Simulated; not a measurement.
Crystal: LuAs.

```xyz
2
Lattice="0.0000 2.8382 2.8382 2.8382 0.0000 2.8382 2.8382 2.8382 0.0000" Properties=species:S:1:pos:R:3 pbc="T T T"
Lu    2.8382    2.8382    2.8382
As    0.0000    0.0000    0.0000
```

The cell is a database's computed one.

```yaml
Program: an electronic-structure code
Task: single point
Functional: PBEsol
Potentials_or_basis: built-in PAW
Cutoff: "420 eV (not typed: the program's choice for these potentials)"
k_mesh: 8 × 8 × 8
Occupations: fermi-dirac, width 0.05 eV
Spin: no spin polarisation
```

On this cell: pressure -2.8 GPa; largest force zero by symmetry; band gap on the k mesh none (metal or under the smearing width).

The same run follows on a disturbed copy (atoms moved at random, drawn with an rms of 0.05 Å):

```
Lu As
1.0
     0.00000    2.83819    2.83819
     2.83819    0.00000    2.83819
     2.83819    2.83819    0.00000
Lu As
1 1
Direct
  0.49746 0.49881 0.50114
  0.00801 0.97832 0.99404
```

Question: What does the disturbed cell give?

Answer: The energy (extrapolated to zero smearing) moves by +9.4 meV/atom; pressure -2.6 GPa; largest force 0.445 eV/Å; band gap on the k mesh none (metal or under the smearing width).

Forces in eV/Å, atoms in the order of the input:
```
Lu  -0.417  0.051 -0.147
As   0.417 -0.051  0.147
```

Stress tensor (GPa, compression positive):
```
-2.15  0.03 -0.08
 0.03 -2.83  0.01
-0.08  0.01 -2.75
```

Caveats: the PAW data sets come from PBE, with cores solved anew for the run's functional, which leaves a small shift of forces and pressure.

Run times: of two timed runs behind this (PBEsol single point; inputs of 2 atoms), the shorter needed 1.4 s of wall time and the longer 11 s, on 2 threads of Intel Xeon Platinum 8375C (Ice Lake). Launch command: `dft run input.yaml --threads 2 --pin off --max-ram 5632MiB --backend cpu --events-out ev --progress --plain --runs-dir out`. The hosts were shared, so the times are rough. The program was a development build.
